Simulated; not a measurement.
A run of the program is set up as follows.

File input.yaml:

```yaml
crystal:
  lattice:
    - [3.4882679803, 0.0, 0.0]
    - [-1.7441339901, 3.0209286861, 0.0]
    - [0.0, 0.0, 6.18189375]
  atoms:
    - { symbol: Se, position: [0.6666666667, 0.3333333333, 0.24321068] }
    - { symbol: Ti, position: [0.3333333333, 0.6666666667, 0.9859768] }
    - { symbol: S, position: [0.0, 0.0, 0.77081351] }
hamiltonian:
  xc: lda
  pseudopotentials: { kind: paw }
  hubbard: { sites: [{ species: Ti, l: d, u_eff: 1.0 }] }
kpoints:
  mp_grid: { grid: [9, 9, 5] }
  band_path:
    path:
      - [[0.0, 0.0, 0.0], [0.5, 0.0, 0.0], [0.3333333333, 0.3333333333, 0.0], [0.0, 0.0, 0.0], [0.0, 0.0, 0.5], [0.5, 0.0, 0.5], [0.3333333333, 0.3333333333, 0.5], [0.0, 0.0, 0.5]]
      - [[0.5, 0.0, 0.5], [0.5, 0.0, 0.0]]
      - [[0.3333333333, 0.3333333333, 0.0], [0.3333333333, 0.3333333333, 0.5]]
    npoints: 14
scf:
  occupations: { method: fermi_dirac, width: 0.05 }
  n_extra_bands: 7
output:
  forces: true
  stress: true
  eigenvalues: true
  fatbands: false
```

Potentials or basis: built-in PAW.

Command:

```console
$ dft run input.yaml --threads 2 --pin off --max-ram 5632MiB --backend cpu --events-out ev --progress --plain --runs-dir out
```

Q: What does it give for the band gap on the k mesh?

A: None (metal or under the smearing width).

Q: What does it give for the largest force?

A: 0.254 eV/Å.

Eigenvalues of the final occupation matrices:
```tsv
site	spin	trace	eigenvalues
site 1	1	1.36	0.18 0.20 0.20 0.39 0.39
```

Caveat: U without spin polarisation on a metal has little footing; the PAW data sets come from PBE, with cores solved anew for the run's functional, which leaves a small shift of forces and pressure.

The LDA+U band structure behind this (3 atoms in its input) took 14 s of wall time on 2 threads of Arm Neoverse V1, with a peak memory of 0.45 GiB. The host was shared, so the time is rough. The program was a development build.
